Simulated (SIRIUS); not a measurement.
Crystal: LaP.

```
La P
1.0
     0.00000    3.01250    3.01250
     3.01250    0.00000    3.01250
     3.01250    3.01250    0.00000
La P
1 1
Cartesian
  0.0000 0.0000 0.0000
  3.0125 3.0125 3.0125
```

```yaml
Program: SIRIUS 7.12.0
Task: single point
Functional: PBEsol
Potentials_or_basis: all-electron FP-LAPW
Cutoff: 168 eV
Basis: apw+lo standard
k_mesh: 8 × 8 × 8
Occupations: fermi-dirac, width 0.05 eV
Spin: no spin polarisation
```

On this cell: largest force zero by symmetry; band gap on the k mesh none (metal or under the smearing width).

The same run follows on a disturbed copy (atoms moved at random):

```
La P
1.0
     0.00000    3.01250    3.01250
     3.01250    0.00000    3.01250
     3.01250    3.01250    0.00000
La P
1 1
Cartesian
  -0.0268 0.0263 0.0151
  3.0253 2.9864 2.9731
```

What does the disturbed cell give?

The energy (extrapolated to zero smearing) moves by +3.7 meV/atom; largest force 0.197 eV/Å; band gap on the k mesh none (metal or under the smearing width).

Forces in eV/Å, atoms in the order of the input:
```
La   0.090 -0.121 -0.127
P   -0.090  0.121  0.126
```

Of two timed runs behind this (PBEsol single point; inputs of 2 atoms), the shorter needed 67 s of wall time and the longer 6.9 min, on one thread of Intel Xeon Platinum 8488C (Sapphire Rapids). The hosts were shared with other jobs.
